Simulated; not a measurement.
MnNi3:

```
Ni Mn
1.0
     3.59300    0.00000    0.00000
     0.00000    3.59300    0.00000
     0.00000    0.00000    3.59300
Ni Mn
3 1
Direct
  0.50000 0.50000 0.00000
  0.50000 0.00000 0.50000
  0.00000 0.50000 0.50000
  0.00000 0.00000 0.00000
```

| Property | Result |
| --- | --- |
| Program | unnamed code |
| Task | single point |
| Functional | PBE |
| Potentials or basis | all-electron LAPW, scalar-relativistic |
| Cutoff | 296 eV (chosen from the basis error) |
| Basis error allowed | 0.001 eV/atom |
| k mesh | 7 × 7 × 7 |
| Occupations | fermi-dirac, width 0.05 eV |
| Spin | collinear spin, ferromagnetic start |
| Starting moments | [1.0, 1.0, 1.0, 4.0] μB |

On this cell: pressure -4.0 GPa; largest force zero by symmetry; net moment 4.89 μB per cell; site moments Ni +0.55; Mn +3.30 μB; band gap on the k mesh none (metal or under the smearing width).

The same run follows on a disturbed copy (atoms moved at random, drawn with an rms of 0.05 Å):

```
Ni Mn
1.0
     3.59300    0.00000    0.00000
     0.00000    3.59300    0.00000
     0.00000    0.00000    3.59300
Ni Mn
3 1
Direct
  0.50249 0.50054 0.00324
  0.49944 0.01137 0.49249
  0.98924 0.50058 0.49619
  0.99879 0.00126 0.00342
```

Problem. What does the disturbed cell give?

Solution. The energy (extrapolated to zero smearing) moves by +5.7 meV/atom; pressure -3.7 GPa; largest force 0.474 eV/Å; net moment 4.89 μB per cell; site moments Ni +0.56; Mn +3.28 μB; band gap on the k mesh none (metal or under the smearing width).

Forces in eV/Å, atoms in the order of the input:
```
Ni  -0.247  0.164 -0.253
Ni  -0.146 -0.322  0.316
Ni   0.346  0.162  0.192
Mn   0.047 -0.004 -0.255
```

Stress tensor (GPa, compression positive):
```
-3.72  0.12  0.10
 0.12 -3.73 -0.12
 0.10 -0.12 -3.72
```

Of two timed runs behind this (PBE single point; inputs of 4 atoms), the shorter took 12 s of wall time and the longer 2.9 min, on 4 threads of Arm Neoverse V2. Launch command: `dft run input.yaml --threads 4 --pin off --max-ram 12288MiB --backend cpu --events-out ev --progress --plain --runs-dir out`. The hosts were shared, so the times are rough. The program was a development build.
